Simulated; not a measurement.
What does the program print for the nuclei with this input?

The cell is a Materials Project structure (computed, not necessarily an observed phase).

```yaml
crystal:
  lattice:
    - [8.72492185, 0.0, 0.0]
    - [0.0, 8.72492185, 0.0]
    - [0.0, 0.0, 8.72492185]
  atoms:
    - { symbol: Ba, position: [0.5, 0.5, 0.5] }
    - { symbol: Ba, position: [0.0, 0.0, 0.0] }
    - { symbol: Ba, position: [0.0, 0.0, 0.5] }
    - { symbol: Ba, position: [0.0, 0.5, 0.0] }
    - { symbol: Ba, position: [0.5, 0.0, 0.0] }
    - { symbol: Ba, position: [0.5, 0.5, 0.0] }
    - { symbol: Ba, position: [0.5, 0.0, 0.5] }
    - { symbol: Ba, position: [0.0, 0.5, 0.5] }
    - { symbol: Sr, position: [0.75, 0.75, 0.75] }
    - { symbol: Sr, position: [0.75, 0.25, 0.25] }
    - { symbol: Sr, position: [0.25, 0.75, 0.25] }
    - { symbol: Sr, position: [0.25, 0.25, 0.75] }
    - { symbol: W, position: [0.25, 0.25, 0.25] }
    - { symbol: W, position: [0.25, 0.75, 0.75] }
    - { symbol: W, position: [0.75, 0.25, 0.75] }
    - { symbol: W, position: [0.75, 0.75, 0.25] }
    - { symbol: O, position: [0.22518413, 0.27804318, 0.47201374] }
    - { symbol: O, position: [0.22518413, 0.72195682, 0.52798626] }
    - { symbol: O, position: [0.77481587, 0.27804318, 0.52798626] }
    - { symbol: O, position: [0.77481587, 0.72195682, 0.47201374] }
    - { symbol: O, position: [0.27804318, 0.47201374, 0.22518413] }
    - { symbol: O, position: [0.72195682, 0.52798626, 0.22518413] }
    - { symbol: O, position: [0.27804318, 0.52798626, 0.77481587] }
    - { symbol: O, position: [0.72195682, 0.47201374, 0.77481587] }
    - { symbol: O, position: [0.47201374, 0.22518413, 0.27804318] }
    - { symbol: O, position: [0.52798626, 0.22518413, 0.72195682] }
    - { symbol: O, position: [0.52798626, 0.77481587, 0.27804318] }
    - { symbol: O, position: [0.47201374, 0.77481587, 0.72195682] }
    - { symbol: O, position: [0.27481587, 0.22195682, 0.02798626] }
    - { symbol: O, position: [0.27481587, 0.77804318, 0.97201374] }
    - { symbol: O, position: [0.72518413, 0.22195682, 0.97201374] }
    - { symbol: O, position: [0.72518413, 0.77804318, 0.02798626] }
    - { symbol: O, position: [0.22195682, 0.02798626, 0.27481587] }
    - { symbol: O, position: [0.77804318, 0.97201374, 0.27481587] }
    - { symbol: O, position: [0.22195682, 0.97201374, 0.72518413] }
    - { symbol: O, position: [0.77804318, 0.02798626, 0.72518413] }
    - { symbol: O, position: [0.02798626, 0.27481587, 0.22195682] }
    - { symbol: O, position: [0.97201374, 0.27481587, 0.77804318] }
    - { symbol: O, position: [0.97201374, 0.72518413, 0.22195682] }
    - { symbol: O, position: [0.02798626, 0.72518413, 0.77804318] }
kpoints:
  mp_grid: { grid: [3, 3, 3] }
scf:
  occupations: { method: fermi_dirac, width: 0.02 }
hamiltonian:
  xc: pbe
  pseudopotentials: { kind: paw }
output:
  forces: true
  stress: true
  populations: true
  efg:
    quadrupole_moments_barn: { Ba: 0.236, Sr: 0.305, O: -0.02558 }
    contact_densities: true
```

```sh
dft run input.yaml --threads 1 --pin off --max-ram 2560MiB --backend cpu --events-out ev --progress --plain --runs-dir out
```

Of the output, the block on the nuclei alone is shown; the set-up, the SCF iterations, energies, forces and stress are cut. One atom of each set with nearly equal values is shown.

```
--- PAW observables at the nuclei: V_zz in 10²¹ V/m², potentials from the cell's mean, atoms counted from 1 ---
  atom   1  Ba V_zz =    -0.000000   η = 0.0000   by run symmetry: forbidden   C_q = -0.0000 MHz
            electrostatic potential = -9624.464752 V   contact ρ = 2065452.939906 e/Å³
  atom   3  Ba V_zz =   +12.344202   η = 0.2165   by run symmetry: allowed   C_q = +70.4416 MHz
            electrostatic potential = -9624.953737 V   contact ρ = 2065454.977082 e/Å³
  atom   9  Sr V_zz =    -0.238000   η = 0.0000   by run symmetry: allowed   C_q = -1.7552 MHz
            electrostatic potential = -5513.298506 V   contact ρ = 401066.150809 e/Å³
  atom  13  W  V_zz =    +0.072812   η = 0.0000   by run symmetry: allowed
            electrostatic potential = -14802.523915 V   contact ρ = 8822143.474807 e/Å³
  atom  17  O  V_zz =    -0.680615   η = 0.4234   by run symmetry: allowed   C_q = +0.4210 MHz
            electrostatic potential = -626.650673 V   contact ρ = 2157.754199 e/Å³
```

The run took 86 s of wall time (85 s of CPU time) and 1.3 GiB at its peak, on 1 thread of AMD EPYC 7R43 64-Core Processor (Zen 3) (x86_64; 48 cores open to the job, memory cap 2.5 GiB, no GPU), a shared host with a load of 0.6 a core.

The largest force is 0.5 eV/Å, so the atoms aren't at the calculated equilibrium and relaxing them would move these values. Without spin–orbit coupling the gradients at and beside W can be off by some per cent, at some sites by more.
